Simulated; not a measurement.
SrFe2As2:

```
Sr As Fe
1.0
     0.00000    2.78915    6.14825
     2.75875    0.00000    6.14825
     2.75875    2.78915    0.00000
Sr As Fe
1 2 2
Direct
  0.00000 0.00000 0.00000
  0.63880 0.63880 0.36120
  0.36120 0.36120 0.63880
  0.25000 0.25000 0.25000
  0.75000 0.75000 0.75000
```

Base run:

```yaml
Program: an electronic-structure code
Functional: PBE
Potentials_or_basis: built-in PAW
Cutoff: "420 eV (not typed: the program's choice for these potentials)"
k_mesh: 7 × 7 × 7
Occupations: fermi-dirac, width 0.05 eV
Spin: no spin polarisation
```

Its results: band gap on the k mesh none (metal or under the smearing width); pressure -5.0 GPa; largest force 1.438 eV/Å.

The run is repeated on the same cell with these changes: spin from no spin polarisation to collinear spin, ferrimagnetic start. What comes out?

Band gap on the k mesh none (metal or under the smearing width); pressure -1.0 GPa; net moment 0.00 μB per cell; site moments Sr +0.00; As -0.00; Fe +1.76, -1.76 μB; largest force 0.710 eV/Å.

Caveats: forces of over 1 eV/Å show positions far from the minimum, so gaps and moduli don't describe the material at rest (some runs).

Timing: of two timed runs behind this (PBE single point; inputs of 5 atoms), the shorter took 8 s of wall time and the longer 56 s, on 2 threads of Arm Neoverse V2. The hosts were shared with other jobs. The program was a development build.
